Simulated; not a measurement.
## CdIn₂O₄: gradients before and after relaxing the atoms

Start: an entry of the Crystallography Open Database (COD).

```cif
data_CdIn2O4
_symmetry_space_group_name_H-M 'Fd-3m:1'
_symmetry_Int_Tables_number 227
_cell_length_a 9.1660
_cell_length_b 9.1660
_cell_length_c 9.1660
_cell_angle_alpha 90.000
_cell_angle_beta 90.000
_cell_angle_gamma 90.000
loop_
_atom_site_label
_atom_site_type_symbol
_atom_site_symmetry_multiplicity
_atom_site_Wyckoff_symbol
_atom_site_fract_x
_atom_site_fract_y
_atom_site_fract_z
Cd Cd 8 a 0.5000 0.5000 0.0000
In In 16 d 0.1250 0.1250 0.6250
O O 32 e 0.3650 0.3650 0.8650
```

One atom of each set is listed; the run and its k-mesh use a cell of 14 atoms with edges of 6.48, 6.48, 6.48 Å.

The numbers come from a DFT calculation (PBE, plane waves and PAW, scalar-relativistic, 420 eV cutoff, Γ-centred 4×4×4 k-points, Fermi–Dirac smearing 0.02 eV).

The largest force at the start is 0.82 eV/Å. Relaxing the ions at fixed cell moves them by 0.039 Å at most (atom 7, O) and 0.030 Å rms.

```
site  moved (Å)              first shell before               first shell after  V_zz before (10²¹ V/m²)  η before
  In      0.000                   6 O at 2.20 Å                   6 O at 2.18 Å                    -3.59      0.00
   O      0.039  1 Cd at 2.14 Å, 3 In at 2.20 Å  1 Cd at 2.18 Å, 3 In at 2.18 Å                     2.07      0.00
```

(1) What are V_zz and η after the relaxation?

## Answers

(1) 

```json
{"site": "In", "V_zz after": "-4.82", "η after": "0.00", "change of V_zz": "-1.23"}
{"site": "O", "V_zz after": "1.78", "η after": "0.00", "change of V_zz": "-0.29"}
```

The largest change of V_zz is on In, from -3.59 to -4.82. In per cent, |V_zz| changes by +34 on In, -14 on O (all sites that start above 0.5). Sites without a gradient aren't listed.

Without spin–orbit coupling (the program notes it for Cd and In) the gradients can shift by some per cent, and by up to a factor of two, as the program warns.
Before: At this cell the PBE pressure is 6 GPa, so with PBE the cell would grow if it were relaxed.
After: At this cell the PBE pressure is 7 GPa, so with PBE the cell would grow if it were relaxed.

Time and hardware: of two timed runs behind this (inputs of 14 atoms), the shorter took 20 s of wall time and the longer 33 s, on one thread of Intel Xeon Platinum 8259CL (Skylake/Cascade Lake). Launch command: `dft run input.yaml --threads 1 --pin off --max-ram 2560MiB --backend cpu --events-out ev --progress --plain --runs-dir out`. The hosts were shared with other jobs. The program was a development build.
